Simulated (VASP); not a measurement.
Input of a VASP 6.6.1 run:

File INCAR:

```
SYSTEM = MgS2
ALGO = Fast
EDIFF = 1E-6
ENCUT = 520
GGA = CA
ISIF = 2
ISMEAR = 0
LASPH = .TRUE.
LCHARG = .FALSE.
LREAL = .FALSE.
LWAVE = .FALSE.
NBANDS = 23
NELM = 100
PREC = Accurate
SIGMA = 0.05
```

File KPOINTS:

```
k-points
0
G
  8 8 4
  0 0 0
```

File POSCAR:

```
MgS2
1.0
    1.9705760800     -3.4106763600      0.0000000000
    1.9705760800      3.4106763600      0.0000000000
    0.0000000000      0.0000000000      9.1477630600
Mg S
2 4
Direct
    0.4863952400      0.5136047600      0.7225251300
    0.5136047600      0.4863952400      0.2225251300
    0.1553857300      0.8446142700      0.8584849300
    0.8229790600      0.1770209400      0.5857329300
    0.8446142700      0.1553857300      0.3584849300
    0.1770209400      0.8229790600      0.0857329300
```

Potentials or basis: VASP PAW LDA potentials, release 64 (Mg, S).

Run with:

```sh
$ cat potpaw_LDA.64/Mg/POTCAR potpaw_LDA.64/S/POTCAR > POTCAR
$ mpirun -np 1 vasp_std > vasp.out
```

(1) What does it give for the pressure?

(2) Predict the band gap on the k mesh.

Results:

(1) -3.0 GPa.

(2) 0.84 eV, indirect (least direct gap 0.92 eV).

Cost: the LDA single point behind this (6 atoms in its input) needed 3.2 min of wall time on one MPI rank of Intel Xeon Platinum 8488C (Sapphire Rapids). The host was shared with other jobs, which can slow a run.
